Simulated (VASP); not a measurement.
**TiSi: relaxation of cell and atoms with r2SCAN**

TiSi:

```
Ti Si
1.0
     3.79895    0.00000    0.00000
     0.00000    1.80670    2.13948
     0.00000   -1.80670    2.13948
Ti Si
1 1
Direct
  0.00000 0.04484 0.04484
  0.50000 0.55666 0.55666
```

The cell comes from a database or a generator and needn't be the stable form of this composition.

```json
{"Program": "VASP 6.6.1", "Task": "relaxation of cell and atoms", "Functional": "r2SCAN", "Potentials or basis": "VASP PAW PBE potentials, release 64 (Ti_sv, Si)", "Cutoff": "600 eV", "k mesh": "6 × 8 × 8", "Occupations": "fermi-dirac, width 0.05 eV", "Spin": "no spin polarisation", "Ladder": "gaps", "Further INCAR settings": "ALGO = Normal; EDIFF = 1e-06; IBRION = 2; EDIFFG = -0.01; NSW = 60; ISIF = 3"}
```

```
Relaxed volume                         : 14.40 Å³/atom
Relaxed cell                           : a = 3.821 Å, b = 2.755 Å, c = 2.755 Å, α = 83.46°, β = 90.00°, γ = 90.00°
Space group after relaxing (to 0.05 Å) : Cmmm (No. 65)
Energy gained by relaxing              : 6.7 meV/atom
Ionic steps                            : 16
Pressure after relaxing                : 0.0 GPa
Largest force after relaxing           : 0.003 eV/Å
Band gap on the k mesh                 : none (metal or under the smearing width)
```

Forces in eV/Å, atoms in the order of the input:
```
Ti   0.000  0.000  0.003
Si   0.000  0.000 -0.003
```

Stress tensor (GPa, compression positive):
```
 0.09  0.00  0.00
 0.00  0.02  0.00
 0.00  0.00 -0.01
```

The path:
```tsv
step	energy change (eV)	largest force (eV/Å)	pressure (GPa)	volume (Å³)
1	0.0000	0.0414	-1.23	29.37
2	-0.0064	0.0463	0.52	28.89
3	-0.0071	0.0494	1.35	28.69
4	-0.0112	0.0493	0.51	28.78
5	-0.0124	0.0474	-0.30	28.87
6	-0.0124	0.0477	-0.26	28.86
7	-0.0127	0.0417	-0.03	28.79
8	-0.0128	0.0351	0.35	28.72
9	-0.0130	0.0246	0.20	28.75
10	-0.0130	0.0145	0.02	28.79
11	-0.0132	0.0115	-0.01	28.80
12	-0.0133	0.0043	-0.08	28.83
13	-0.0133	0.0035	-0.07	28.83
14	-0.0133	0.0027	0.05	28.79
15	-0.0133	0.0030	0.07	28.80
16	-0.0133	0.0031	0.04	28.81
```

Final structure:
```xyz
2
Lattice="3.8215 0.0000 0.0000 0.0000 1.8335 2.0558 0.0000 -1.8335 2.0558" Properties=species:S:1:pos:R:3 pbc="T T T"
Ti    0.0000    0.0000    0.2076
Si    1.9107    0.0000    2.2655
```

Levels at points of the mesh, in eV from the Fermi level:
```tsv
k point	band 5	band 6	band 7	band 8	band 9	band 10	band 11	band 12
(0.00, 0.00, 0.00)	-12.68	-2.72	-2.19	-1.50	1.88	2.48	3.42	5.64
(0.50, 0.00, 0.00)	-11.31	-7.11	-1.19	0.49	0.84	1.75	3.49	7.03
(0.00, 0.50, 0.00)	-8.23	-6.98	-3.23	-0.91	1.79	2.60	4.42	4.79
(0.50, 0.50, 0.00)	-8.52	-5.49	-3.05	-1.93	1.43	1.98	2.14	3.43
(0.00, 0.50, 0.50)	-6.02	-3.99	-2.18	-1.34	-0.94	-0.51	3.05	3.20
(0.50, 0.50, 0.50)	-5.17	-4.13	-3.95	-2.98	2.31	2.33	2.87	4.29
```

It took 7.6 min on 1 thread of Intel(R) Xeon(R) 6975P-C (Granite Rapids), with other jobs on the host, peak memory 0.21 GiB.

Caveat: the PAW data sets were made with another functional, which shifts forces and pressure a little.
